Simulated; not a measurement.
EuZn2P2

Method: PBE+U (U_eff = 6 eV on Eu 4f), scalar-relativistic; collinear spin; PAW, 420 eV, Γ-centred 8×8×4 mesh, 0.05 eV Gaussian smearing. The datasets are the program's generated set soft_2.

```xyz
5
Lattice="4.0960 0.0000 0.0000 -2.0480 3.5472 0.0000 0.0000 0.0000 7.0079" Properties=species:S:1:pos:R:3 pbc="T T T"
Eu    0.0000    0.0000    0.0000
P     2.0480    1.1824    5.1114
P     0.0000    2.3648    1.8965
Zn    2.0480    1.1824    2.5773
Zn    0.0000    2.3648    4.4306
```

The chain of runs began from a structure of the Materials Project database, expanded in volume; all values here are this work's own. Such entries can be computed or ordered models and not known phases.

Magnetic state: ferromagnetic, site spin moments Eu 6.87 μB.

Elastic constants come from the stress of slightly strained cells with relaxed atoms, in GPa, Voigt order xx, yy, zz, yz, xz, xy in the Cartesian frame of the vectors above.

(1) Give the elastic tensor.

Answer:

(1) 
```
138  32  33  -8   0   0
 32 138  33   8   0   0
 33  33 115   0   0   0
 -8   8   0  37   0   0
  0   0   0   0  37  -8
  0   0   0   0  -8  53
```

**Question.** Is the crystal mechanically stable, and what are its polycrystalline moduli?

**Answer.** Stable against homogeneous strain: the smallest eigenvalue of the tensor is 34 GPa. Hill averages: K = 65 GPa, G = 44 GPa, E = 108 GPa, ν = 0.22.

The equation of state, an independent route, gives B0 = 65 GPa; its match is the Reuss value, 65 GPa, which holds for uniform pressure.

It ran for 2.8 min on 4 threads of Arm Neoverse V2, on a shared host, peak memory 1 GiB.

Spin–orbit coupling, which matters for such heavy elements, is left out. Site moments are of spin, integrated over atomic spheres. No antiparallel order was tried.
